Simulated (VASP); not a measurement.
# NaBi (P4/mmm) in VASP: single point with PBE+D3(BJ)

Aim: the single point of NaBi with PBE+D3(BJ).

Everything below comes from runs of VASP 6.6.1. Logs are shortened: lines on timing, memory, paths and dates and some standing lists are left out, and cuts for length are marked.

### 1 The structure

Symmetry: P4/mmm, No. 123, tetragonal system. The conventional cell has a = 3.405 Å, b = 3.405 Å, c = 4.867 Å, α = 90.00°, β = 90.00°, γ = 90.00°. Na (site symmetry 4/mmm) is surrounded by 4 Na at 3.41 Å and 8 Bi at 3.42 Å. Around Bi (site symmetry 4/mmm) lie 4 Bi at 3.41 Å and 8 Na at 3.42 Å.

The cell is a database's computed one.

### 2 Single point, PBE+D3(BJ)

The input, INCAR:

```
ALGO = Fast
EDIFF = 1E-6
ENCUT = 520
GGA = PE
ISIF = 2
ISMEAR = 0
IVDW = 12
LASPH = T
LCHARG = T
LELF = T
LREAL = F
LVHAR = T
LWAVE = F
NBANDS = 18
NELM = 100
PREC = Accurate
SIGMA = 0.1
```

The input, KPOINTS:

```
k-points
0
Gamma
  6 6 4
```

The input, POSCAR:

```
NaBi
1.0
    3.4052035800      0.0000000000      0.0000000000
    0.0000000000      3.4052035800      0.0000000000
    0.0000000000      0.0000000000      4.8671383900
Na Bi
1 1
Direct
    0.5000000000      0.5000000000      0.5000000000
    0.0000000000      0.0000000000      0.0000000000
```

Potentials or basis: VASP PAW PBE potentials, release 64 (Na_pv, Bi_d).

Launch:

```console
$ cat potpaw_PBE.64/Na_pv/POTCAR potpaw_PBE.64/Bi_d/POTCAR > POTCAR
$ mpirun -np 1 vasp_std > vasp.out
```

OUTCAR:

```text
EDIFF = 1E-6
   ENCUT = 520
   GGA = PE
   ISIF = 2
   ISMEAR = 0
   IVDW = 12
   LASPH = T
   LREAL = F
   NELM = 100
   PREC = Accurate
 IVDW          = 12

 ion  position               nearest neighbor table
   1  0.500  0.500  0.500-
   2  0.000  0.000  0.000-

  LATTYP: Found a simple tetragonal cell.
 ALAT       =     3.4052035800
 C/A-ratio  =     1.4293237616

  Lattice vectors:

 A1 = (   3.4052035800,   0.0000000000,   0.0000000000)
 A2 = (   0.0000000000,   3.4052035800,   0.0000000000)
 A3 = (   0.0000000000,   0.0000000000,   4.8671383900)

Analysis of symmetry for initial positions (statically):
=====================================================================
 Subroutine PRICEL returns:
 Original cell was already a primitive cell.

 Routine SETGRP: Setting up the symmetry group for a
 simple tetragonal supercell.

 Subroutine GETGRP returns: Found 16 space group operations
 (whereof 16 operations were pure point group operations)
 out of a pool of 16 trial point group operations.

The static configuration has the point symmetry D_4h.

Analysis of symmetry for dynamics (positions and initial velocities):
=====================================================================
 Subroutine PRICEL returns:
 Original cell was already a primitive cell.

 Routine SETGRP: Setting up the symmetry group for a
 simple tetragonal supercell.

 Subroutine GETGRP returns: Found 16 space group operations
 (whereof 16 operations were pure point group operations)
 out of a pool of 16 trial point group operations.

The dynamic configuration has the point symmetry D_4h.

 Subroutine INISYM returns: Found 16 space group operations
 (whereof 16 operations are pure point group operations),
 and found     1 'primitive' translations

----------------------------------------------------------------------------------------

                                     Primitive cell

  volume of cell :      56.4365

  direct lattice vectors                    reciprocal lattice vectors
     3.405203580  0.000000000  0.000000000     0.293668198  0.000000000  0.000000000
     0.000000000  3.405203580  0.000000000     0.000000000  0.293668198  0.000000000
     0.000000000  0.000000000  4.867138390     0.000000000  0.000000000  0.205459537

  length of vectors
     3.405203580  3.405203580  4.867138390     0.293668198  0.293668198  0.205459537

  position of ions in fractional coordinates (direct lattice)
     0.500000000  0.500000000  0.500000000
     0.000000000  0.000000000  0.000000000

  ion indices of the primitive-cell ions
   primitive index   ion index
                 1           1
                 2           2

----------------------------------------------------------------------------------------

 KPOINTS: k-points

Automatic generation of k-mesh.
 Grid dimensions read from file:
 generate k-points for:    6    6    4

 Generating k-lattice:

  Cartesian coordinates                     Fractional coordinates (reciprocal lattice)
     0.048944700  0.000000000  0.000000000     0.166666667  0.000000000  0.000000000
     0.000000000  0.048944700  0.000000000     0.000000000  0.166666667  0.000000000
     0.000000000  0.000000000  0.051364884     0.000000000  0.000000000  0.250000000

  Length of vectors
     0.048944700  0.048944700  0.051364884

  Shift w.r.t. Gamma in fractional coordinates (k-lattice)
     0.000000000  0.000000000  0.000000000

 Subroutine IBZKPT returns following result:
 ===========================================

 Found     30 irreducible k-points:

 Following reciprocal coordinates:
            Coordinates               Weight
  0.000000  0.000000  0.000000      1.000000
  0.166667  0.000000  0.000000      4.000000
  0.333333  0.000000  0.000000      4.000000
  0.500000  0.000000  0.000000      2.000000
  0.166667  0.166667  0.000000      4.000000
  0.333333  0.166667  0.000000      8.000000
[... 16 lines left out ...]
  0.333333  0.000000  0.500000      4.000000
  0.500000  0.000000  0.500000      2.000000
 [... further k-points ...]
   k-points           NKPTS =     30   k-points in BZ     NKDIM =     30   number of bands    NBANDS=     18
   number of dos      NEDOS =    301   number of ions     NIONS =      2
   total plane-waves  NPLWV =  28224
   dimension x,y,z NGX =    28 NGY =   28 NGZ =   36
   dimension x,y,z NGXF=    56 NGYF=   56 NGZF=   72
   ions per type =               1   1
   NGX,Y,Z   is equivalent  to a cutoff of  13.67, 13.67, 12.30 a.u.
   NGXF,Y,Z  is equivalent  to a cutoff of  27.34, 27.34, 24.59 a.u.
 SYSTEM =  unknown system
   PREC   = accura    normal or accurate (medium, high low for compatibility)
   ISTART =      0    job   : 0-new  1-cont  2-samecut
   ICHARG =      2    charge: 1-file 2-atom 10-const
   ISPIN  =      1    spin polarized calculation?
   LNONCOLLINEAR =      F non collinear calculations
   LSORBIT =      F    spin-orbit coupling
   LASPH  =      T    aspherical Exc in radial PAW
   ENCUT  =  520.0 eV  38.22 Ry    6.18 a.u.   6.33  6.33  9.05*2*pi/ulx,y,z
   NELM   =    100;   NELMIN=  2; NELMDL= -5     # of ELM steps
   EDIFF  = 0.1E-05   stopping-criterion for ELM
   LREAL  =      F    real-space projection
   EDIFFG = 0.1E-04   stopping-criterion for IOM
   NSW    =      0    number of steps for IOM
   IBRION =     -1    ionic relax: 0-MD 1-quasi-New 2-CG
   NFREE  =      0    steps in history (QN), initial steepest desc. (CG)
   ISIF   =      2    stress and relaxation
   ISYM   =      2    0-nonsym 1-usesym 2-fastsym
   POTIM  = 0.5000    time-step for ionic-motion
   TEBEG  =    0.0;   TEEND  =   0.0 temperature during run
   PSTRESS=    0.0 pullay stress
   NELECT =      22.0000    total number of electrons
   NUPDOWN=      -1.0000    fix difference up-down
   EMIN   =  10.00;   EMAX   =-10.00  energy-range for DOS
   EFERMI =   0.00;   METHOD = LEGACY
   ISMEAR =     0;   SIGMA  =   0.10  broadening in eV -4-tet -1-fermi 0-gaus
   EFERMI_NEDOS =   21; number of points for ismear=-14 and -15
   IALGO  =     68    algorithm
   IMIX   =      4    mixing-type and parameters
     AMIX     =   0.40;   BMIX     =  1.00
     AMIX_MAG =   1.60;   BMIX_MAG =  1.00
  volume/ion in A,a.u.               =      28.22       190.43
  Fermi-wavevector in a.u.,A,eV,Ry     =   1.195902  2.259928 19.458818  1.430183
  Thomas-Fermi vector in A             =   2.331856
   LORBIT       =      0    0 simple, 1 ext, 2 COOP (PROOUT), +10 PAW based schemes
   GGA     = PE    functional components
   LHFCALC =     F    Hartree Fock is set to
   AEXX    =    0.0000 exact exchange contribution
   IVDW    =    12    specifies the selected vdW correction
   LEPSILON=     F    determine dielectric tensor
   LRPA    =     F    only Hartree local field effects (RPA)
 non-spin polarized calculation
 RMM-DIIS sequential band-by-band and
 Gauss-broadening in eV      SIGMA  =   0.10
  energy-cutoff  :      520.00
  volume of cell :       56.44
 maximum number of plane-waves:      1536
 NGX is ok and might be reduce to    28
   NGX = 13   NGY = 13   NGZ = 19

 number of electron      22.0000001 magnetization

 Free energy of the ion-electron system (eV)
  ---------------------------------------------------
  ext. energy  EPLUGINS =         0.00000000
  ---------------------------------------------------
  free energy    TOTEN  =        -5.81414094 eV

  energy without entropy =       -5.81048755  energy(sigma->0) =       -5.81231424

 E-fermi :   4.9167     XC(G=0):  -9.0185

 val. band max:        4.7845470451   @ k =   0.5000   0.1667   0.0000
 cond. band min:       4.9396623465   @ k =   0.1667   0.0000   0.2500
 fundamental gap:      0.1551153014
 Fermi energy:         4.9166536886

 k-point     1 :       0.0000    0.0000    0.0000
  band No.  band energies     occupation
      1     -19.7052      2.00000
      2     -19.6901      2.00000
      3     -19.6901      2.00000
      4     -18.0058      2.00000
      5     -17.8072      2.00000
      6     -17.7544      2.00000
[... 10 lines left out ...]
     17      16.3496      0.00000
     18      17.3737      0.00000

 k-point     2 :       0.1667    0.0000    0.0000
  band No.  band energies     occupation
      1     -19.7043      2.00000
      2     -19.7029      2.00000
      3     -19.6891      2.00000
      4     -17.9733      2.00000
      5     -17.8206      2.00000
      6     -17.7377      2.00000
[... 10 lines left out ...]
     17      15.2612      0.00000
     18      16.5228      0.00000

 k-point     3 :       0.3333    0.0000    0.0000
  band No.  band energies     occupation
      1     -19.7283      2.00000
      2     -19.7025      2.00000
      3     -19.6871      2.00000
      4     -17.9205      2.00000
      5     -17.8472      2.00000
      6     -17.7582      2.00000
[... 10 lines left out ...]
     17      16.1741      0.00000
     18      16.6446      0.00000

 k-point     4 :       0.5000    0.0000    0.0000
  band No.  band energies     occupation
      1     -19.7410      2.00000
      2     -19.7016      2.00000
      3     -19.6861      2.00000
      4     -17.9007      2.00000
      5     -17.8605      2.00000
      6     -17.7728      2.00000
[... 375 lines left out ...]
      4     -17.9732      2.00000
      5     -17.8207      2.00000
      6     -17.7343      2.00000
[... 10 lines left out ...]
     17      14.0701      0.00000
     18      14.9363      0.00000

 k-point    23 :       0.3333    0.0000    0.5000
  band No.  band energies     occupation
      1     -19.7274      2.00000
      2     -19.7023      2.00000
      3     -19.6869      2.00000
      4     -17.9204      2.00000
      5     -17.8476      2.00000
      6     -17.7620      2.00000
[... 10 lines left out ...]
     17      14.9593      0.00000
     18      15.6682      0.00000

 k-point    24 :       0.5000    0.0000    0.5000
  band No.  band energies     occupation
      1     -19.7396      2.00000
      2     -19.7004      2.00000
      3     -19.6857      2.00000
      4     -17.9004      2.00000
      5     -17.8610      2.00000
      6     -17.7780      2.00000
[... 10 lines left out ...]
     17      15.9589      0.00000
     18      16.2473      0.00000

 [... further k-points ...]

------------------------ aborting loop because EDIFF is reached ----------------------------------------

 Edisp (eV)   -0.68950

 E8    (eV) :    -0.3367

  FORCE on cell =-STRESS in cart. coord.  units (eV):
  Direction    XX          YY          ZZ          XY          YZ          ZX
  --------------------------------------------------------------------------------------
  -------------------------------------------------------------------------------------
  Total      -0.53418    -0.53418    -0.07176     0.00000     0.00000     0.00000
  in kB     -15.16498   -15.16498    -2.03712     0.00000     0.00000     0.00000
  external pressure =      -10.79 kB  Pullay stress =        0.00 kB

 VOLUME and BASIS-vectors are now :
 -----------------------------------------------------------------------------
  energy-cutoff  :      520.00
  volume of cell :       56.44
      direct lattice vectors                 reciprocal lattice vectors
     3.405203580  0.000000000  0.000000000     0.293668198  0.000000000  0.000000000
     0.000000000  3.405203580  0.000000000     0.000000000  0.293668198  0.000000000
     0.000000000  0.000000000  4.867138390     0.000000000  0.000000000  0.205459537

 POSITION                                       TOTAL-FORCE (eV/Angst)
 -----------------------------------------------------------------------------------
      1.70260      1.70260      2.43357         0.000000      0.000000      0.000000
      0.00000      0.00000      0.00000         0.000000      0.000000      0.000000
 -----------------------------------------------------------------------------------
    total drift:                               -0.000000      0.000000      0.000000

  FREE ENERGIE OF THE ION-ELECTRON SYSTEM (eV)
  ---------------------------------------------------
  free  energy   TOTEN  =        -6.5036383815 eV

  energy  without entropy=       -6.4999849907  energy(sigma->0) =       -6.50181169
```

Run time: 24 s. Hardware: 1 thread of Intel Xeon Platinum 8259CL at 2.50GHz (Skylake/Cascade Lake), shared host; peak memory 0.18 GiB.

What came out:

```
Free energy                : -6.5036 eV
Pressure                   : -1.1 GPa
Band gap on the k mesh     : none (metal or under the smearing width)
Dispersion energy per atom : -0.345 eV
```

Stress tensor (GPa, compression positive):
```
-1.52  0.00  0.00
 0.00 -1.52  0.00
 0.00  0.00 -0.20
```

Levels at points of the mesh, in eV from the Fermi level:
```
           k point  band 8  band 9  band 10  band 11  band 12  band 13  band 14  band 15
(0.00, 0.00, 0.00)  -22.63  -12.15    -2.18     0.30     2.72     2.72     6.01     6.56
(0.50, 0.00, 0.00)  -22.58  -10.57    -4.55    -0.48     2.90     4.33     4.38     4.46
(0.50, 0.50, 0.00)  -22.56   -9.07    -2.79    -2.79     1.38     2.19     5.53     6.20
(0.00, 0.00, 0.50)  -22.63  -11.97    -4.37     2.89     2.89     5.95     6.28     7.68
(0.50, 0.00, 0.50)  -22.58  -10.47    -4.18    -2.23     1.17     4.57     8.31     9.06
(0.50, 0.50, 0.50)  -22.56   -8.95    -2.58    -2.58    -0.34     2.81     3.40     3.40
```

Caveat: spin-orbit coupling is left out, which moves the levels of the heavy elements; pairwise dispersion overbinds metals, which lowers pressure and volume.
